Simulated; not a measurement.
CeO2: the effect of functional

The system is CeO2.

```
CELL_PARAMETERS angstrom
0.00000 2.70365 2.70365
2.70365 0.00000 2.70365
2.70365 2.70365 0.00000
ATOMIC_POSITIONS crystal
Ce 0.00000 0.00000 0.00000
O 0.75000 0.75000 0.75000
O 0.25000 0.25000 0.25000
```

Alike in all runs:

```yaml
Program: an electronic-structure code
Task: equation of state
Potentials_or_basis: built-in PAW
k_mesh: 9 × 9 × 9
Occupations: fermi-dirac, width 0.05 eV
Spin: collinear spin, ferromagnetic start
Starting_moments: "[1.0, 0.0, 0.0] μB"
```

One run gave: V0 of scaled cells 13.40 Å³/atom; B0 191 GPa. Which functional did it use?
A. PBEsol
B. LDA
C. PBE
D. r2SCAN

D.

| functional | cutoff | V0 of scaled cells (Å³/atom) | B0 (GPa) |
| --- | --- | --- | --- |
| PBEsol | 420 eV | 13.11 | 192 |
| LDA | 420 eV | 12.82 | 206 |
| PBE | 420 eV | 13.60 | 174 |
| r2SCAN | 500 eV | 13.40 | 191 |

Caveats: without U or exact exchange the f levels are misplaced, which can shift volumes; the PAW data sets come from PBE, with cores solved anew for the run's functional, which leaves a small shift of forces and pressure (some runs); the magnetic or orbital state may not be the lowest (some runs).

Not every run made on this cell is shown here.

Wall times with 3 atoms in the input: PBEsol equation of state, 8.8 s; PBE equation of state, 19 s; LDA equation of state, 42 s; r2SCAN equation of state, 49 s. They ran on 2 threads of various AMD EPYC and Arm Neoverse processors. This isn't a like-for-like benchmark. The hosts were shared, so the times are rough. The program was a development build.
